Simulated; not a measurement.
# BaC2 under changes of volume

One of the cells (23.530 Å³/atom); the others are scaled copies at fixed shape and fractional positions:

```xyz
3
Lattice="-2.2035 2.2035 3.6345 2.2035 -2.2035 3.6345 2.2035 2.2035 -3.6345" Properties=species:S:1:pos:R:3 pbc="T T T"
Ba    0.0000    0.0000    0.0000
C     0.0000    0.0000    3.0020
C     0.0000    0.0000    4.2670
```

The cell comes from a database or a generator and needn't be the stable form of this composition.

* Program: an electronic-structure code
* Functional: PBEsol
* Potentials or basis: built-in PAW
* Cutoff: 420 eV (not typed: the program's choice for these potentials)
* k mesh: 9 × 9 × 9
* Occupations: fermi-dirac, width 0.05 eV
* Spin: no spin polarisation

```tsv
volume (Å³/atom)	energy over the lowest point (meV/atom)	pressure (GPa)	gap on the mesh (eV)	largest force (eV/Å)
22.118	3.33	1.9	1.43	1.782
22.589	0.00	0.4	1.49	1.128
23.059	1.02	-1.0	1.54	0.514
23.530	5.98	-2.3	1.58	0.063
24.000	14.46	-3.5	1.63	0.605
24.471	26.13	-4.5	1.67	1.115
24.942	?	?	?	?
```

Q: What does the run at 24.942 Å³/atom give?

A: Energy over the lowest point 40.67 meV/atom; pressure -5.4 GPa; gap on the mesh 1.70 eV; largest force 1.594 eV/Å.

Worked out: A Birch-Murnaghan fit of order 3 (a polynomial in V^(-2/3)) to the other rows has its minimum at 22.71 Å³/atom with B0 = V·E''(V) = 70 GPa and B' = 4.1 at fixed shape and positions, which overstates the stiffness. It gives 40.67 meV/atom at 24.942 Å³/atom, against the run's 40.67, and -dE/dV = -5.4 GPa, against -5.4. A straight line through the other rows of the gap, of slope 2.35 eV per unit of ln V, extrapolates to 1.72 eV, against the run's 1.70.

Energies are extrapolated to zero smearing.

Caveats: odd divisions of the mesh miss points on the zone boundary, where band edges often lie, so the gap on the mesh can be too wide; spin-orbit coupling is left out, which moves the levels of the heavy elements; the PAW data sets come from PBE, with cores solved anew for the run's functional, which leaves a small shift of forces and pressure; forces of over 1 eV/Å show positions far from the minimum, so gaps and moduli don't describe the material at rest (some runs).

A mesh can miss the band edges.

Timing: 7 timed runs behind this (PBEsol single point; inputs of 3 atoms) took 4 to 9.2 s of wall time each (median 4.9 s), on one thread of Intel Xeon at 2.3 GHz. Launch command: `dft run input.yaml --threads 1 --pin off --max-ram 3584MiB --backend cpu --events-out ev --progress --plain --runs-dir out`. The hosts were shared, and the program was a development build.
